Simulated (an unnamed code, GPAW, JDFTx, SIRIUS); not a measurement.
**Equation of state of MgSe under PBEsol**

```
Se Mg
1.0
     0.00000    2.96893    2.96893
     2.96893    0.00000    2.96893
     2.96893    2.96893    0.00000
Se Mg
1 1
Cartesian
  4.4534 4.4534 4.4534
  0.0000 0.0000 0.0000
```

The cell comes from a database or a generator and needn't be the stable form of this composition.

The cell was scaled at fixed shape and fractions and run with JDFTx, PseudoDojo-SR-PBEsol-0.4.1-standard with smoothed tails, cutoff 1170 eV; PBEsol, k mesh 8 × 8 × 8 on the cell of 2 atoms, fermi-dirac occupations of 0.05 eV, no spin polarisation, no spin-orbit coupling. Energies are those that the program minimises, any entropy of the smearing included.

```tsv
V (Å³/atom)	energy over the lowest row (meV/atom)
24.5995	15.543
25.1229	6.680
25.6463	?
26.1697	0.000
26.6931	1.490
27.2165	5.786
27.7399	12.626
```

Fit the third-order Birch-Murnaghan form, give V0, B0 and B′, and predict the energy left open.

With y = (V0/V)^(2/3), E = E0 + (9 V0 B0/16) [(y - 1)³ B′ + (y - 1)² (6 - 4y)]. Least squares through the rows shown give V0 = 26.1721 Å³/atom, E0 = 0.001 meV, B0 = 47.50 GPa (1 eV/Å³ = 160.218 GPa) and B′ = 4.04, with a largest miss of 0.002 meV. At V = 25.6463 the form with these constants gives 1.621 meV; the run gave 1.622 meV an atom. Other set-ups at this level, from all their volumes (Å³/atom, GPa): GPAW, PAW data sets generated for this functional: V0 26.196, B0 47.73; the unnamed code, all-electron LAPW, scalar-relativistic: V0 26.152, B0 47.51; SIRIUS, all-electron FP-LAPW, apw+lo standard: V0 26.155, B0 47.46; SIRIUS, PseudoDojo 0.4.1 PBEsol standard (scalar relativistic): V0 26.171, B0 47.53.

Wall times with 2 atoms in the input, where recorded: PBEsol equation of state in the unnamed code, 78 s, on one thread. Each time covers all that its run computed. The hosts were shared, so the times are rough. The unnamed code was a development build.
